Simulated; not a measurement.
## How far is PAW off for MnAu?

```xyz
2
Lattice="3.2078 0.0000 0.0000 0.0000 3.2078 0.0000 0.0000 0.0000 3.2078" Properties=species:S:1:pos:R:3 pbc="T T T"
Mn    1.6039    1.6039    1.6039
Au    0.0212    0.0212    0.0000
```

Atoms are numbered in the order listed.

Structure from Materials Project entry mp-12674 (possibly hypothetical), not relaxed further. The listed cell was then made from it by scaling, straining or moving an atom.

The magnetic state is the one reached from the start moments; no search over orders was made, so it needn't be the ground state.

No spin–orbit coupling, which matters for the heavy atoms here.

Levels of theory: DFT, r2SCAN, PAW with the program's default frozen-core files, scalar-relativistic; DFT, r2SCAN, all-electron PAW with datasets made for the crystal, scalar-relativistic; DFT, r2SCAN, all-electron LAPW, scalar-relativistic.

For PAW: a Γ-centred 13×13×13 k mesh, Fermi–Dirac smearing of 0.05 eV, cutoff 500 eV, spin-polarised from start moments Mn1 4 μB; the PAW files were made with PBE, and the program remakes their frozen cores for this functional. The crystal-made all-electron datasets (AE datasets) take a cutoff of 260 eV at this cell. LAPW targets a basis error of 1 meV/atom. The runs share mesh, smearing and spin set-up. Plane-wave (PAW) pressures include the program's estimate of the Pulay term.

Stress and pressure are positive in compression.

The change that made this cell: atom 2 (Au) moved by (0.0212, 0.0212, 0.0000) Å.

```tsv
quantity	PAW	AE datasets	LAPW
pressure (GPa)	0.32	0.36	0.35
force on Mn1, x (eV/Å)	0.093	0.093	0.093
force on Au2, x (eV/Å)	-0.093	-0.093	-0.093
moment of the cell (μB)	4.322	4.325	4.325
```

Timing: 3 timed runs behind this (inputs of 2 atoms) took 2 to 5.6 min of wall time each, on one thread (processor not recorded). Launch command: `dft run input.yaml --threads 1 --pin off --max-ram 3072MiB --backend cpu --events-out ev --progress --plain --runs-dir out`. The program was a development build.
